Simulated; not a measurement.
## MgRh: strain energy, fitted

MgRh, Pm-3m, a = 3.083 Å. The structure is a COD entry; whether it is the stable form wasn't checked. The program: PBEsol, PAW, 420 eV, Γ-centred 16×16×16 mesh on 2 atoms, Gaussian smearing 0.10 eV; no spin polarisation. Series: biaxial strain in the a-b plane, c and atoms relaxed; x is the strain in per cent. y is the free energy over the unstrained cell, V0 = 14.647 Å³/atom.

```
x (%) y (meV/atom)
 -4.5             ?
 -3.0         13.81
 -1.5          3.49
  0.0          0.00
  1.5          3.48
  3.0         13.97
  4.5         31.26
```

**Question.** Fit y = c2 x² + c3 x³ to the other rows, turn c2 into a modulus, and predict the missing energy.

**Answer.** Least squares on the rows shown. y = 1.5402 x² + 0.0010951 x³. In eV per unit strain² c2 is 15.40; M is the biaxial modulus (E = M V0 ε²): 15.40 × 160.2 / (14.647) = 168 GPa. At x = -4.5 the fit asked for gives 31.09 meV/atom. The run gave 30.89 meV/atom, so the fit is 0.20 meV/atom too high, 0.64 % of the span of the series, against an rms of 0.04 meV/atom on the fitted rows. The row lies outside the fitted range. With a term in x⁴ added, a fit to the same known rows predicts 30.74 meV/atom, a smaller miss on the other side.

Wall times with 2 atoms in the input, where recorded: PBEsol single point, 4.6 s; PBEsol cell relaxation (6 runs), 48 to 73 s each. They ran on one thread of Arm Neoverse V1. The times give a sense of scale, and aren't a controlled comparison. The hosts were shared, and the program was a development build.
